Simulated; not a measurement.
The system is YbSi2.

```
Yb Si
1.0
     3.77100    0.00000    0.00000
    -1.88550    3.26578    0.00000
     0.00000    0.00000    4.09800
Yb Si
1 2
Direct
  0.00000 0.00000 0.00000
  0.66667 0.33333 0.50000
  0.33333 0.66667 0.50000
```

Base run:

| Quantity | Value |
| --- | --- |
| Program | unnamed code |
| Functional | PBEsol |
| Potentials or basis | built-in PAW |
| Cutoff | 420 eV (not typed: the program's choice for these potentials) |
| k mesh | 7 × 7 × 6 |
| Occupations | fermi-dirac, width 0.05 eV |
| Spin | collinear spin, ferromagnetic start |
| Starting moments | [0.8, 0.0, 0.0] μB |
| Fixed moment | 0.8 μB |

Its results: pressure 12.5 GPa; site moments Yb +0.36; Si +0.06 μB.

Q: The run is repeated on the same cell with these changes: fixed moment from 0.8 μB to 1.5 μB; moments at the start from [0.8, 0.0, 0.0] to [1.5, 0.0, 0.0]. What comes out?

A: Pressure 14.4 GPa; site moments Yb +0.62; Si +0.11 μB.

Caveats: the total moment is fixed, so each spin has its own Fermi level; the PAW data sets come from PBE, with cores solved anew for the run's functional, which leaves a small shift of forces and pressure; the thresholds are loose for stress.

Cost: of two timed runs behind this (PBEsol single point; inputs of 3 atoms), the shorter needed 8.6 s of wall time and the longer 9.3 s, on 2 threads of Intel Xeon at 2.5 GHz (Skylake/Cascade Lake). The hosts were shared, and the program was a development build.
